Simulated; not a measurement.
Cr (Im-3m), DFT, PBE, PAW with the program's default frozen-core files, scalar-relativistic.

Command: `dft run input.yaml --threads 2 --pin off --max-ram 4096MiB --backend cpu --events-out ev --progress --plain --runs-dir out`

```yaml
crystal:
  lattice:
    - [0.0, 2.8839, 0.0]
    - [0.0, 0.0, 2.8839]
    - [2.8839, 0.0, 0.0]
  atoms:
    - { symbol: Cr, position: [0.0, 0.0, 0.0], spin: 3.0, spin_axis: [0.0, 0.0, 1.0] }
    - { symbol: Cr, position: [0.5, 0.5, 0.5], spin: 3.0, spin_axis: [0.5, 0.0, -0.8660254] }
magnetization:
  noncollinear: true
  spin_locking: { lock_directions: true }
kpoints:
  mp_grid: { grid: [10, 10, 10] }
scf:
  occupations: { method: fermi_dirac, width: 0.08 }
  max_iter: 150
  lower_state_search: "off"
hamiltonian:
  xc: pbe
  pseudopotentials: { kind: paw }
output:
  eigenvalues: false
```

Q: How does this run end?

A: The calculation stopped without meeting its thresholds.
```
settings of this run that can trade accuracy for cost: output.eigenvalues: false. Do not mix this run's numbers with those of runs without the same settings; the input reference describes each key
Engine: dft
Pseudopotentials: kind: paw
Pseudopotential: Cr, paw, valence charge 14, recommended cutoff 420 eV (normal), Cr.paw
Functional definition: PBE
  parameter kappa = 0.804
  parameter beta = 0.06672455060314922
  exchange = pbe_x(kappa = kappa, mu = beta*pi^2/3)
  correlation = pbe_c(beta = beta)
Crystal: 2 atoms, lattice volume = 23.985 Å³
Basis set: ecut = 420 eV, 461 PW (Γ)
Bands: 36, of which v1, the nominal top of the filled ones, is band 28 counted from 1 (27 counted from 0)
Symmetry: 96 space group operations + 96 with time reversal
Moments: of one size on atoms that these operations exchange, one fixing the others by the rotation that the starting moments gave each, and all in one plane where the starting moments lie in one or along one axis (crystal.symmetry.detect: false holds none)
k-points: 56 of 1000
Non-local potential: Cr, projectors of the file, l = 0: 3, l = 1: 2, l = 2: 3, l = 3: 1
PAW form: soft (Blöchl's): semilocal exchange-correlation on the pseudo side does not see the compensation charge
PAW one-centre angular grid: Cr, 590 points (default); XC on 64 Gauss nodes
Initial density: superposition of atomic densities (chi_scale 0.1, normalization cell)
Starting moments: Σ|m| = 6 μB on 2 of 2 sites
Initial wavefunctions: pseudopotential atomic-orbital guess
Functional: x = pbe(κ = 0.804, μ = 0.2195149727645171), c = pbe(β = 0.06672455060314922)
SCF iter   1: F=-6750.411624 eV  HF=-6757.425935 eV  |F-HF|=7.01e0  |Δ(HF+E_count)|=         —  Δρ=2.66e-1  dr2=9.85e0  dr2_m=5.00e0  ethr=3.10e-3  |M|=2.63e-1 ∫|m|=3.34e0 μB  |m|>n=0.0e0 m-floor=0.0e0 τ_xc=8.6e-3 mc-row=0.0e0  β_m=0.30  ⟨swp⟩=3.4  Hψ=6110  notcnv=0
preconditioner: auto → none  [metal: Δε(μ)=0.123 eV  Ē_g=4.900 eV  σ=0.080 eV  W_gap=0.37  n_scr=6 (ndim 8)  ℏωp=26.3 eV  f_vac=0.000  D(μ)=0.43/eV (n_scr^D=0)]
SCF iter   2: F=-6755.263289 eV  HF=-6755.114281 eV  |F-HF|=1.49e-1  |Δ(HF+E_count)|=    2.31e0  Δρ=1.32e-1  dr2=3.35e-1  dr2_m=1.24e0  ethr=3.10e-3  |M|=5.30e-1 ∫|m|=3.83e0 μB  |m|>n=0.0e0 m-floor=0.0e0 τ_xc=1.4e-2 mc-row=0.0e0  β_m=0.36  ⟨swp⟩=3.0  Hψ=5049  notcnv=0  defer=4
SCF iter   3: F=-6755.347290 eV  HF=-6755.256231 eV  |F-HF|=9.11e-2  |Δ(HF+E_count)|=   1.42e-1  Δρ=9.41e-2  dr2=7.04e-2  dr2_m=5.51e-1  ethr=1.19e-3  |M|=6.50e-1 ∫|m|=3.63e0 μB  |m|>n=0.0e0 m-floor=0.0e0 τ_xc=1.7e-2 mc-row=0.0e0  β_m=0.60  ⟨swp⟩=2.2  Hψ=3049  notcnv=0
SCF iter   4: F=-6755.410767 eV  HF=-6755.401804 eV  |F-HF|=8.96e-3  |Δ(HF+E_count)|=   1.46e-1  Δρ=3.31e-2  dr2=7.66e-3  dr2_m=7.99e-2  ethr=2.51e-4  |M|=4.87e-1 ∫|m|=3.09e0 μB  |m|>n=0.0e0 m-floor=0.0e0 τ_xc=1.3e-2 mc-row=0.0e0  β_m=0.69  ⟨swp⟩=2.9  Hψ=4118  notcnv=0
SCF iter   5: F=-6755.454039 eV  HF=-6755.444021 eV  |F-HF|=1.00e-2  |Δ(HF+E_count)|=   4.22e-2  Δρ=2.28e-2  dr2=1.28e-3  dr2_m=3.07e-2  ethr=2.74e-5  |M|=4.88e-1 ∫|m|=2.75e0 μB  |m|>n=0.0e0 m-floor=0.0e0 τ_xc=1.2e-2 mc-row=0.0e0  β_m=0.84  ⟨swp⟩=2.5  Hψ=4145  notcnv=0
[...]
Constraint outer step 1 at iter 14: max|Δm| = 4.96e-2 μB  λ_eff = 1.000 eV/μB²  [c0 t0: gradient δμ = -9.921e-2 eV/μB]
[...]
Constraint outer step 2 at iter 52: max|Δm| = 1.44e-2 μB  λ_eff = 1.000 eV/μB²  [c0 t0: secant δμ = -4.045e-2 eV/μB]
[...]
Constraint outer step 3 at iter 101: max|Δm| = 3.36e-2 μB  λ_eff = 1.000 eV/μB²  [c0 t0: forced δμ = +6.718e-2 eV/μB]
[...]
Constraint outer step 4 at iter 128: max|Δm| = 2.26e-2 μB  λ_eff = 1.000 eV/μB²  [c0 t0: forced δμ = -4.521e-2 eV/μB]
[...]
Constraint outer step 5 at iter 140: max|Δm| = 1.56e-2 μB  λ_eff = 1.000 eV/μB²  [c0 t0: forced δμ = -3.126e-2 eV/μB]
[...]
SCF iter 145: F=-6755.453979 eV  HF=-6755.453766 eV  |F-HF|=2.13e-4  |Δ(HF+E_count)|=   1.62e-3  Δρ=3.68e-3  dr2=2.63e-5  dr2_m=9.73e-4  ethr=9.80e-9  |M|=2.17e-1 ∫|m|=8.43e-1 μB  |m|>n=0.0e0 m-floor=0.0e0 τ_xc=1.8e-3 mc-row=0.0e0  β_m=0.04  ⟨swp⟩=4.0  Hψ=4870  notcnv=0
SCF iter 146: F=-6755.454553 eV  HF=-6755.453609 eV  |F-HF|=9.44e-4  |Δ(HF+E_count)|=   1.57e-4  Δρ=5.97e-3  dr2=3.99e-4  dr2_m=2.20e-3  ethr=9.80e-9  |M|=1.87e-1 ∫|m|=5.90e-1 μB  |m|>n=0.0e0 m-floor=0.0e0 τ_xc=1.1e-3 mc-row=0.0e0  β_m=0.04  ⟨swp⟩=4.0  Hψ=5972  notcnv=0  recentre
SCF iter 147: F=-6755.455026 eV  HF=-6755.455067 eV  |F-HF|=4.11e-5  |Δ(HF+E_count)|=   1.46e-3  Δρ=4.26e-3  dr2=3.93e-4  dr2_m=1.08e-3  ethr=9.80e-9  |M|=1.85e-1 ∫|m|=5.90e-1 μB  |m|>n=0.0e0 m-floor=0.0e0 τ_xc=1.2e-3 mc-row=0.0e0  β_m=0.02  ⟨swp⟩=3.8  Hψ=5504  notcnv=0
SCF iter 148: F=-6755.456468 eV  HF=-6755.456818 eV  |F-HF|=3.50e-4  |Δ(HF+E_count)|=   1.75e-3  Δρ=4.99e-3  dr2=9.01e-4  dr2_m=1.47e-3  ethr=9.80e-9  |M|=1.24e-1 ∫|m|=2.11e-1 μB  |m|>n=0.0e0 m-floor=0.0e0 τ_xc=2.9e-4 mc-row=0.0e0  ⟨swp⟩=1.0  Hψ=8427  notcnv=0
Constraint outer step 6 at iter 148: max|Δm| = 3.68e-2 μB  λ_eff = 1.000 eV/μB²  [c0 t0: forced δμ = +7.353e-2 eV/μB]
Mixer restart at iter 148: flushing history
SCF iter 149: F=-6755.460027 eV  HF=-6755.459614 eV  |F-HF|=4.12e-4  |Δ(HF+E_count)|=         —  Δρ=8.55e-3  dr2=8.08e-4  dr2_m=4.66e-3  ethr=9.80e-9  |M|=4.01e-2 ∫|m|=2.45e-1 μB  |m|>n=0.0e0 m-floor=0.0e0 τ_xc=1.7e-4 mc-row=0.0e0  β_m=0.35  ⟨swp⟩=1.0  Hψ=6844  notcnv=0
SCF iter 150: F=-6755.458839 eV  HF=-6755.458682 eV  |F-HF|=1.57e-4  |Δ(HF+E_count)|=   9.32e-4  Δρ=3.15e-3  dr2=1.18e-5  dr2_m=6.25e-4  ethr=2.88e-6  |M|=6.57e-2 ∫|m|=2.28e-1 μB  |m|>n=0.0e0 m-floor=0.0e0 τ_xc=2.0e-4 mc-row=0.0e0  β_m=0.41  ⟨swp⟩=1.0  Hψ=6153  notcnv=0
Error: did not converge after 150 iterations: mag_constraint = 2.15e-2 (threshold 1.00e-2), under the density mixer `msr1`, which `scf.mixing.algorithm: auto` chose by the deck's other keys (type `scf.mixing.algorithm: msr1` to keep it); raise the magnetisation constraint `lambda`, loosen `magnetization.spin_locking.freeze_energy_tol` (the window is √(ε_frz/λ_eff)), or reconsider whether the target moment or locked direction is reachable for this system
```

Run time: the run behind this (2 atoms in its input) lasted 60 s of wall time on 2 threads of AMD EPYC 9R45 (Zen 5), with a peak memory of 0.35 GiB. The host was shared, and the program was a development build.
